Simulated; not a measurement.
Crystal: MnPt.

```
CELL_PARAMETERS angstrom
2.83000 0.00000 0.00000
0.00000 2.83000 0.00000
0.00000 0.00000 3.66000
ATOMIC_POSITIONS crystal
Pt 0.50000 0.50000 0.50000
Mn 0.00000 0.00000 0.00000
```

Alike in all runs: program unnamed; functional PBEsol; potentials or basis built-in PAW; cutoff 420 eV (not typed: the program's choice for these potentials); k mesh 8 × 8 × 6; occupations fermi-dirac, width 0.05 eV.

Task: Only the start or the spin constraint differs. Which run ends lowest in energy?
A. collinear spin, ferromagnetic start of up to 3 μB; fixed moment 3
B. collinear spin, ferromagnetic start of up to 4 μB; fixed moment 4
C. collinear spin, program default start; fixed moment 0
D. collinear spin, ferromagnetic start of up to 5 μB; fixed moment 5
E. collinear spin, ferromagnetic start of up to 2 μB; fixed moment 2
F. collinear spin, ferromagnetic start of up to 1 μB; fixed moment 1

Result: B.

| start | free energy over the lowest (meV/atom) | net moment (μB) | site or absolute moments (μB) | gap |
| --- | --- | --- | --- | --- |
| collinear spin, ferromagnetic start of up to 2 μB; fixed moment 2 | 235.3 | 2.00 | Pt +0.02; Mn +1.98 | - |
| collinear spin, ferromagnetic start of up to 8 μB; fixed moment 8 | 4209.7 | 8.00 | Pt +2.01; Mn +4.84 | - |
| collinear spin, ferromagnetic start of up to 1 μB; fixed moment 1 | 349.9 | 1.00 | Pt -0.13; Mn +1.14 | - |
| collinear spin, ferromagnetic start of up to 5 μB; fixed moment 5 | 164.6 | 5.00 | Pt +0.58; Mn +4.12 | - |
| collinear spin, program default start; fixed moment 0 | 429.2 | 0.00 | - | - |
| collinear spin, ferromagnetic start of up to 6 μB; fixed moment 6 | 919.4 | 6.00 | Pt +1.04; Mn +4.38 | - |
| collinear spin, ferromagnetic start of up to 4 μB; fixed moment 4 | 0.0 | 4.00 | Pt +0.32; Mn +3.60 | - |
| collinear spin, ferromagnetic start of up to 3 μB; fixed moment 3 | 111.1 | 3.00 | Pt +0.10; Mn +2.88 | - |

All polarised runs hold their moment fixed, so the table maps the energy against it. A still lower state may exist.

Caveats: the total moment is fixed, so each spin has its own Fermi level.

Cost: 8 timed runs behind this (PBEsol single point; inputs of 2 atoms) took 1.8 to 4.4 s of wall time each (median 3.8 s), on 2 threads of Arm Neoverse V1. Launch command: `dft run input.yaml --threads 2 --pin off --max-ram 5632MiB --backend cpu --events-out ev --progress --plain --runs-dir out`. The hosts were shared with other jobs. The program was a development build.
